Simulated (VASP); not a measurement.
NiSe2 (Penroseite), 12 atoms in the cell. The structure is cubic, space group Pa-3 (No. 205). The conventional cell has a = 5.963 Å, b = 5.963 Å, c = 5.963 Å, α = 90.00°, β = 90.00°, γ = 90.00°. Ni (site symmetry -3) is surrounded by 6 Se at 2.49 Å. Around Se (site symmetry 3) lie 1 Se at 2.42 Å and 3 Ni at 2.49 Å. 

- Program: VASP 6.6.1
- Task: core levels
- Functional: PBEsol
- Potentials or basis: VASP PAW PBE potentials, release 64 (Ni, Se)
- Cutoff: 520 eV
- k mesh: 4 × 4 × 4
- Occupations: fermi-dirac, width 0.02 eV
- Spin: collinear spin, ferromagnetic start
- Starting moments: [1.0, 1.0, 1.0, 1.0, 0.0, 0.0, 0.0, 0.0, 0.0, 0.0, 0.0, 0.0] μB
- Hubbard terms: Ni d U = 6.2 eV
- Further INCAR settings: ALGO = Normal; EDIFF = 1e-07

Potentials or basis: VASP PAW PBE potentials, release 64 (Ni, Se).

Launch:

```bash
$ cat potpaw_PBE.64/Ni/POTCAR potpaw_PBE.64/Se/POTCAR > POTCAR
$ mpirun -np 1 vasp_std > vasp.out
```

Hardware: 1 thread of Intel(R) Xeon(R) Platinum 8488C (Sapphire Rapids), on a shared host.

**Question.** How long does it take, and how much memory?

**Answer.** It took 9.9 min on 1 thread of Intel(R) Xeon(R) Platinum 8488C (Sapphire Rapids), with other jobs on the host, peak memory 0.52 GiB. Counts: scf iterations 29, k points 11.
